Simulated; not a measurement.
**LiGaO2: where the heat goes in a short trajectory**

These are results of DFT PBE, scalar-relativistic, plane waves, PAW, not measurements. Settings: plane waves to 420 eV, k-mesh 3×3×2 (shifted by 0.0, 0.0, 0.5 steps), Fermi–Dirac smearing 0.039 eV. The mesh is coarse. No spin polarisation.

16 atoms start on the lattice sites below (V = 143.0 Å³, 1.01 times the source cell's; static pressure 4.23 GPa, largest force component 0.21 eV/Å) with velocities drawn for 450 K; Nosé–Hoover thermostat aiming at the same temperature, fixed cell, 94 steps of 0.75 fs.

```
Li Ga O
1.0
     2.92097   -5.05927    0.00000
     5.84194    0.00000    0.00000
     2.92097   -1.68642    4.83802
Li Ga O
4 4 8
Cartesian
  1.4605 -2.5296 0.0000
  0.0000 0.0000 0.0000
  4.3815 -2.5296 0.0000
  2.9210 0.0000 0.0000
  4.3815 -0.8432 2.4190
  5.8419 -3.3728 2.4190
  1.4605 -0.8432 2.4190
  2.9210 -3.3728 2.4190
  7.3024 -2.5296 3.5080
  8.7629 -5.0593 3.5080
  4.3815 -2.5296 3.5080
  5.8419 -5.0593 3.5080
  4.3815 -4.2161 1.3300
  2.9210 -1.6864 1.3300
  7.3024 -4.2161 1.3300
  5.8419 -1.6864 1.3300
```

```
t (fs) T (K) kinetic energy (meV/atom) potential energy over the first frame (meV/atom) P with the kinetic part (GPa)
   0.0    450                       54.5                                               0.0                           4.93
   4.5    403                       48.8                                               5.7                           5.20
   9.0    288                       35.0                                              19.6                           5.61
  13.5    163                       19.7                                              34.9                           5.92
  18.0     84                       10.2                                              44.5                           5.92
  22.5     80                        9.7                                              45.1                           5.52
  27.0    136                       16.4                                              38.5                           4.83
  31.5    210                       25.5                                              29.7                           4.14
  36.0    267                       32.3                                              23.3                           3.73
  40.5    289                       35.0                                              21.3                           3.76
  45.0    282                       34.1                                              22.9                           4.24
  49.5    264                       32.0                                              25.8                           5.00
  54.0    251                       30.4                                              28.0                           5.83
  58.5    245                       29.7                                              29.5                           6.54
  63.0    237                       28.7                                              31.2                           7.00
  67.5    228                       27.6                                              33.1                           7.05
```

T counts 3N − 3 degrees of freedom. Means over every step of the second half, not only the rows shown: T = 257 K, kinetic energy 31.1 meV/atom, potential energy 27.2 meV/atom, P = 5.49 GPa.

Task: Does the potential energy follow equipartition for harmonic vibrations?

Result: In a harmonic crystal each vibration holds as much potential as kinetic energy on average, here 31.1 meV/atom. The run has 27.2, a ratio of 0.87. That is near one, as for a crystal vibrating about its sites. So short a run gives a rough mean. T is still well under the temperature that the thermostat aims for.

Task: Split the rise of pressure into the kinetic part and the rest. Can a thermal Grüneisen parameter be estimated?

Result: The program counts the kinetic part as N k_B T/V = 0.40 GPa. The pressure lies 1.25 GPa over the static one in all, so the forces add 0.86 GPa. For a harmonic mode with ω ∝ V^(−γ) and an amplitude that scales with the cell, the forces add (2γ − 2/3)U/V, which needs no equipartition; when U equals the kinetic energy K, this and the kinetic part 2K/(3V) sum to the Mie–Grüneisen γE_th/V. With U = N × 27.2 meV, γ = 1/3 + V ΔP_forces/(2U) = 1.21, for harmonic vibrations a mean over the modes weighted by their potential energy, for uniform scaling of the cell (in a layered or otherwise anisotropic crystal this differs from γ under hydrostatic pressure). Most solids fall between 1 and 3, and tetrahedral, framework and layered ones often lower; anharmonic motion and pressure swings in a cell of 16 atoms make this value uncertain by tenths or more. The mean pressure differs by 2.4 GPa between the two halves of this window, worth 2.4 in γ, so slow motion isn't averaged out and the value is a rough guess.

Wall times with 16 atoms in the input: PBE single point, 1.2 s; PBE dynamics run, 66 s. They ran on 4 threads (processor not recorded). Launch command: `dft run input.yaml --threads 4 --pin off --max-ram 5120MiB --backend cpu --events-out ev --progress --plain --runs-dir out`. The times give a sense of scale, and aren't a controlled comparison. The program was a development build.
